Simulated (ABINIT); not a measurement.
The system is NiO2.

```
Ni O
1.0
     2.79878    0.00000    0.00000
    -1.39939    2.42382    0.00000
     0.00000    0.00000    4.61827
Ni O
1 2
Direct
  0.00000 0.00000 0.50000
  0.33333 0.66667 0.29396
  0.66667 0.33333 0.70604
```

The cell comes from a database or a generator and needn't be the stable form of this composition.

Base run:

```yaml
Program: ABINIT 10.8.3 (patched build)
Functional: PBEsol
Potentials_or_basis: JTH PAW PBE v2.0
Cutoff: 1116 eV
k_mesh: 7 × 7 × 4
Occupations: fermi-dirac, width 0.05 eV
Spin: collinear spin, ferromagnetic start
Starting_moments: "[1.0, 0.0, 0.0] μB"
Hubbard_terms: Ni d U = 2 eV
```

Its results: band gap on the k mesh 1.27 eV, indirect (least direct gap 1.47 eV); pressure -4.2 GPa; net moment 0.00 μB per cell; largest force 0.402 eV/Å.

**Question.** The run is repeated on the same cell with these changes: hubbard terms from Ni d U = 2 eV to Ni d U = 0 eV. What comes out?

**Answer.** Band gap on the k mesh 0.89 eV, indirect (least direct gap 1.19 eV); pressure -3.9 GPa; net moment 0.00 μB per cell; largest force 0.427 eV/Å.

Caveats: the PAW data sets were made with another functional, which shifts forces and pressure a little; an odd mesh through Γ misses points on the zone boundary, where band edges often lie.

Time and hardware: of two timed runs behind this (PBEsol+U single point; inputs of 3 atoms), the shorter needed 3 min of wall time and the longer 3.4 min, on one thread of AMD EPYC 7R43 (Zen 3). Launch command: `abinit run.abi > log 2>&1`. The hosts were shared with other jobs, which can slow a run.
